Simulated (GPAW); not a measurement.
# AgPd (R-3m) in GPAW: reference runs

Aim: a first look at AgPd with PBE, on the cell as given.

All numbers are computed with GPAW 26.7.0; they aren't measurements. Logs are shortened: lines on timing, memory, paths and dates and some standing lists are left out, and cuts for length are marked. The log counts tension as positive stress, the text compression.

### Step 1. The crystal as given

It takes space group R-3m (No. 166, trigonal). Conventional cell: a = 2.824 Å, b = 2.824 Å, c = 13.903 Å, α = 90.00°, β = 90.00°, γ = 120.00°. Around Ag (site symmetry -3m) lie 6 Ag at 2.82 Å and 6 Pd at 2.83 Å. Around Pd (site symmetry -3m) lie 6 Pd at 2.82 Å and 6 Ag at 2.83 Å.

The cell comes from a database or a generator and needn't be the stable form of this composition.

### Step 2. Single point, PBE

File run.py:

```python
from ase import Atoms
from ase.dft.bandgap import bandgap
from ase.io import write
from ase.units import Bohr, GPa
from gpaw import GPAW, PW
from gpaw.elf import elf_from_dft_calculation

atoms = Atoms(['Ag', 'Pd'],
              cell=[[1.4119428162, 0.815185565, 4.6343553347],
                    [-1.4119428162, 0.815185565, 4.6343553347],
                    [0.0, -1.63037113, 4.6343553347]],
              scaled_positions=[[0.0, 0.0, 0.0],
                                [0.5, 0.5, 0.5]],
              pbc=True)

calc = GPAW(mode=PW(600),
            xc='PBE',
            kpts={'size': (11, 11, 11), 'gamma': True},
            occupations={'name': 'fermi-dirac', 'width': 0.05},
            nbands=30,
            convergence={'density': 1e-05, 'energy': 1e-05},
            maxiter=150,
            txt='gpaw.txt')
atoms.calc = calc
energy = atoms.get_potential_energy()
forces = atoms.get_forces()
stress = atoms.get_stress()
calc.write('gs.gpw')
write('result.traj', atoms)
print(f'Energy: {energy:.6f} eV')
print('Forces (eV/A):')
print(forces.round(4))
print('Stress (GPa):', (stress / GPa).round(3))
print('Fermi level:', round(calc.get_fermi_level(), 4), 'eV')
print(f'Gap: {bandgap(calc)[0]:.4f} eV, direct: {bandgap(calc, direct=True)[0]:.4f} eV')

# fields on the real-space grid
write('density.cube', atoms, data=calc.get_pseudo_density() * Bohr**3)
write('potential.cube', atoms, data=calc.get_electrostatic_potential())
write('elf.cube', atoms, data=elf_from_dft_calculation(calc).data)
```

Potentials or basis: GPAW PAW data sets (gpaw-data 1.2.1), pw.

Launch:

```sh
$ OMP_NUM_THREADS=1 python run.py
```

gpaw.txt:

```text
__  _  _
 | _ |_)|_||  |
 |__||  | ||/\| - 26.7.0

Input parameters:
  mode=PW(ecut=600.0),
  convergence={'density': 1e-05, 'energy': 1e-05},
  kpts=MonkhorstPack(size=(11, 11, 11), gamma=True),
  maxiter=150,
  nbands=30,
  occupations=Occupations(name='fermi-dirac', width=0.05),
  xc=XC(name='PBE')

Diagonalizing LCAO Hamiltonian
Converting LCAO to pw mode

       Pd

       Ag

Atoms  # Å, Bohr magnetons
|   | symbol |        x |        y |        z |    initial magnetic moments |
|---|--------|----------|----------|----------|-----------------------------|
| 0 |     Ag | 0.000000 | 0.000000 | 0.000000 | ( 0.0000,  0.0000,  0.0000) |
| 1 |     Pd | 0.000000 | 0.000000 | 6.951533 | ( 0.0000,  0.0000,  0.0000) |

Unit cell  # Å
| periodic |         x |         y |        z |  lengths |    angles |
|----------|-----------|-----------|----------|----------|-----------|
|      yes |  1.411943 |  0.815186 | 4.634355 | 4.912775 | 33.404997 |
|      yes | -1.411943 |  0.815186 | 4.634355 | 4.912775 | 33.404997 |
|      yes |  0.000000 | -1.630371 | 4.634355 | 4.912775 | 33.404997 |

Number of symmetries: 12
Symmetry operations  # r_c * U_cc + t_c -> r_c
|    | kind |            matrix            |
|----|------|------------------------------|
|  0 |  E   |  1, 0, 0,  0, 1, 0,  0, 0, 1 |
|  1 |  σ   |  1, 0, 0,  0, 0, 1,  0, 1, 0 |
|  2 |  σ   |  0, 1, 0,  1, 0, 0,  0, 0, 1 |
|  3 |  C3  |  0, 1, 0,  0, 0, 1,  1, 0, 0 |
|  4 |  C3  |  0, 0, 1,  1, 0, 0,  0, 1, 0 |
|  5 |  σ   |  0, 0, 1,  0, 1, 0,  1, 0, 0 |
|  6 |  C2  |  0, 0,-1,  0,-1, 0, -1, 0, 0 |
|  7 |  S6  |  0, 0,-1, -1, 0, 0,  0,-1, 0 |
|  8 |  S6  |  0,-1, 0,  0, 0,-1, -1, 0, 0 |
|  9 |  C2  |  0,-1, 0, -1, 0, 0,  0, 0,-1 |
| 10 |  C2  | -1, 0, 0,  0, 0,-1,  0,-1, 0 |
| 11 |  i   | -1, 0, 0,  0,-1, 0,  0, 0,-1 |

BZ-sampling:
  Number of BZ points: 1331
  Number of IBZ points: 146

  Monkhorst-Pack size: [11, 11, 11]
  Monkhorst-Pack shift: [0, 0, 0]

K-points  # in reciprocal-cell coordinates
|     |                                coordinates |     weight |
|-----|--------------------------------------------|------------|
|   0 | (  0.00000000,   0.00000000,   0.00000000) | 0.00075131 |
|   1 | (  0.09090909,   0.00000000,  -0.09090909) | 0.00450789 |
|   2 | (  0.09090909,   0.00000000,   0.00000000) | 0.00450789 |
|   3 | (  0.09090909,   0.09090909,  -0.09090909) | 0.00450789 |
|   4 | (  0.09090909,   0.09090909,   0.00000000) | 0.00450789 |
|   5 | (  0.09090909,   0.09090909,   0.09090909) | 0.00150263 |
|   6 | (  0.18181818,  -0.09090909,  -0.09090909) | 0.00450789 |
|   7 | (  0.18181818,   0.00000000,  -0.18181818) | 0.00450789 |
|   8 | (  0.18181818,   0.00000000,  -0.09090909) | 0.00901578 |
|   9 | (  0.18181818,   0.00000000,   0.00000000) | 0.00450789 |
| ... |                                            |            |
| 145 | (  0.45454545,   0.45454545,   0.45454545) | 0.00150263 |

Plane wave coefficients: 1084
Cutoff: 600.0 eV

Spin-components: 1 (collinear spins)
Bands:           30
Projectors:      12
Spin-degeneracy: 2
Datatype:        complex128

Parallelization:
  kpt:    1
  domain: 1
  band:   1

Density:
  Valence electrons: 33.0
  Components: 1
  Grid points: [28 28 28]
  Charge: 0.0  # |e|

Potential:
  Grid points: [28 28 28]

species:
  Ag:
    name:    Silver
    Z:       47.0
    valence: 17
    core:    30
    charge:  0.0  # [|e|]
    compensation charges:
      type: gauss
      rc: 0.40  # [Å]
      lmax: 2
    cutoffs:
      filter: 2.35  # [Å]
      core: 2.19  # [Å]
    projectors
    | kind |    occ | energy [eV] | rcut [Å] |
    |------|--------|-------------|----------|
    |   5s |  1.000 |      -4.401 |    1.286 |
    |   4p |  6.000 |     -58.577 |    1.328 |
    |   5p |  0.000 |      -0.738 |    1.328 |
    |   4d | 10.000 |      -7.446 |    1.180 |
    |    s |        |      22.811 |    1.286 |
    |    d |        |      19.766 |    1.180 |

    Using partial waves for Ag as LCAO basis

  Pd:
    name:    Palladium
    Z:       46.0
    valence: 16
    core:    30
    charge:  0.0  # [|e|]
    compensation charges:
      type: gauss
      rc: 0.38  # [Å]
      lmax: 2
    cutoffs:
      filter: 2.38  # [Å]
      core: 2.28  # [Å]
    projectors
    | kind |    occ | energy [eV] | rcut [Å] |
    |------|--------|-------------|----------|
    |   5s |  0.000 |      -3.315 |    1.228 |
    |   4p |  6.000 |     -51.209 |    1.360 |
    |   5p |  0.000 |      -0.314 |    1.360 |
    |   4d | 10.000 |      -4.047 |    1.228 |
    |    s |        |      23.896 |    1.228 |
    |    d |        |      23.165 |    1.228 |

    Using partial waves for Pd as LCAO basis

Reference energy: -281825.317072  # eV

eigensolver:
  PPCG
  Converge bands: occupied
  niter=2

density mixing:
  MSR1-Mixer
  Pratt-step length: 0.05
  Maximum mixing coefficient: 0.75
  Old densities: 10
  SVD Regularization: 0.005
  Good broyden scale: 1.0
  Trust region scale: 1.0
  Backstep threshold: 4.0
  History deletion threshold: 6.0
  Fourier metric: weight=20.0, sigma=0.015

occupation numbers:
  Fermi-Dirac:
    width: 0.0500  # eV

poisson solver:
  ecut: 4800.0  # eV

xc functional:
  name: PBE with 2 nearest neighbor stencil

convergence criteria:
- Maximum integral of absolute [dens]ity change: 1e-05 electrons / valence electron
- Maximum [total energy] change in last 3 cyles: 1e-05 eV / valence electron
- Maximum integral of absolute [eigenst]ate change: 4e-08 eV^2 / valence electron
maximum number of iterations: 150

SCF iterations
|iter     | |      energy | eigst |  dens |
|---------|-|-------------|-------|-------|
|iter:   1| |   -8.452768 | -0.20 |       |
|iter:   2| |   -7.853077 | -2.56 | -1.07 |
|iter:   3| |   -6.911062 | -1.80 | -1.15 |
|iter:   4| |   -6.871542 | -2.92 | -1.70 |
|iter:   5| |   -6.863906 | -3.64 | -2.06 |
|iter:   6| |   -6.862222 | -4.32 | -2.47 |
|iter:   7| |   -6.862226 | -5.79 | -3.33 |
|iter:   8| |   -6.862230c| -6.63 | -3.86 |
|iter:   9| |   -6.862230c| -7.68c| -4.39 |
|iter:  10| |   -6.862230c| -8.01c| -5.04c|

Converged in 10 steps
Energy contributions relative to reference atoms: (reference = -281825.317072)

Energy contributions:
  Kinetic:          -2.190777
  Coulomb:          -3.250338
  Zero:             -0.017752
  External:          0.000000
  Xc:               -1.399774
  Entropy:          -0.007180
  Spinorbit:         0.000000
  ----------------------------
  Free energy:      -6.865820
  Extrapolated:     -6.862230

dipole moment: (-0.000000, 0.000000, -43.425249)  # |e|*Ang

Fermi level: 8.371
Eigenvalues  # (at kpt = [0.000, 0.000, 0.000])
| band index |      eig [eV] | occ [0-2] |
|------------|---------------|-----------|
|          0 |       -46.597 |     2.000 |
|        ... |               |           |
|          9 |         4.111 |     2.000 |
|         10 |         4.984 |     2.000 |
|         11 |         4.984 |     2.000 |
|         12 |         5.239 |     2.000 |
|         13 |         6.524 |     2.000 |
|         14 |         6.524 |     2.000 |
[... 8 lines left out ...]
|         23 |        29.749 |     0.000 |
|         24 |        30.042 |     0.000 |
|        ... |               |           |
|         29 |        35.912 |     0.000 |

No gap
No difference between direct/indirect transitions

Forces  # eV/Ang
|        x |       y |       z |
|----------|---------|---------|
|  0.00000 | 0.00000 | 0.00000 |  # Ag   0
| -0.00000 | 0.00000 | 0.00000 |  # Pd   1

Stress tensor  # eV/Ang^3
|         x |         y |         z |
|-----------|-----------|-----------|
| -0.021450 |  0.000000 | -0.000000 |
|  0.000000 | -0.021450 |  0.000000 |
| -0.000000 |  0.000000 | -0.020414 |

# Writing to gs.gpw (mode='')
```

Wall time 3.6 min (1 thread of Arm Neoverse V1, shared host); peak memory 0.27 GiB.

What came out:

| Property | Result |
| --- | --- |
| Free energy | -6.8658 eV |
| Pressure | 3.4 GPa |
| Band gap on the k mesh | none (metal or under the smearing width) |

Stress tensor (GPa, compression positive):
```
3.44 0.00 0.00
0.00 3.44 0.00
0.00 0.00 3.27
```

Caveat: the program warned that so skewed a cell can give wrong results.
